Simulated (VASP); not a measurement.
Wanted: the native input for a VASP 6.6.1 run.

| Item | Value |
| --- | --- |
| Task | relaxation of cell and atoms |
| Functional | PBEsol |
| Potentials or basis | VASP PAW PBE potentials, release 64 (Sn_d, Ir) |
| Cutoff | 600 eV |
| k mesh | 10 × 10 × 10 |
| Occupations | fermi-dirac, width 0.08 eV |
| Spin | no spin polarisation |
| Dipole correction | no |
| Further INCAR settings | ALGO = Normal; EDIFF = 1e-06; IBRION = 2; EDIFFG = -0.002; NSW = 100; ISIF = 3 |

The structure of Sn2Ir lies in POSCAR:

```
Sn2Ir
1.0
    0.0000000000      3.1690000000      3.1690000000
    3.1690000000      0.0000000000      3.1690000000
    3.1690000000      3.1690000000      0.0000000000
Sn Ir
2 1
Direct
    0.2500000000      0.2500000000      0.2500000000
    0.7500000000      0.7500000000      0.7500000000
    0.0000000000      0.0000000000      0.0000000000
```

The cell isn't the ideal one: cell and atoms relaxed by PAW.

The input as run:

INCAR

```
SYSTEM = Sn2Ir
  ALGO = Normal
  EDIFF = 1E-6
  EDIFFG = -0.002
  ENCUT = 600
  GGA = PS
  IBRION = 2
  ISIF = 3
  ISMEAR = -1
  LASPH = .True.
  LCHARG = .False.
  LREAL = .False.
  LWAVE = .False.
  NELM = 100
  NSW = 100
  PREC = Accurate
  SIGMA = 0.08
```

KPOINTS

```
k-points
0
Gamma
  10 10 10
  0 0 0
```

Potentials or basis: VASP PAW PBE potentials, release 64 (Sn_d, Ir).

Run with:

```sh
$ cat potpaw_PBE.64/Sn_d/POTCAR potpaw_PBE.64/Ir/POTCAR > POTCAR
$ mpirun -np 1 vasp_std > vasp.out
```

It gave:

```json
{
  "Relaxed volume": "21.33 Å³/atom",
  "Relaxed cell": "a = 4.490 Å, b = 4.490 Å, c = 4.490 Å, α = 60.00°, β = 60.00°, γ = 60.00°",
  "Space group after relaxing (to 0.05 Å)": "Fm-3m (No. 225)",
  "Energy gained by relaxing": "0.2 meV/atom",
  "Ionic steps": "3",
  "Pressure after relaxing": "0.0 GPa",
  "Band gap on the k mesh": "none (metal or under the smearing width)"
}
```

Caveat: the PAW data sets were made with another functional, which shifts forces and pressure a little.

It took 2 min on 1 thread of Intel(R) Xeon(R) Platinum 8259CL CPU @ 2.50GHz (Skylake/Cascade Lake), with other jobs on the host, peak memory 0.25 GiB.
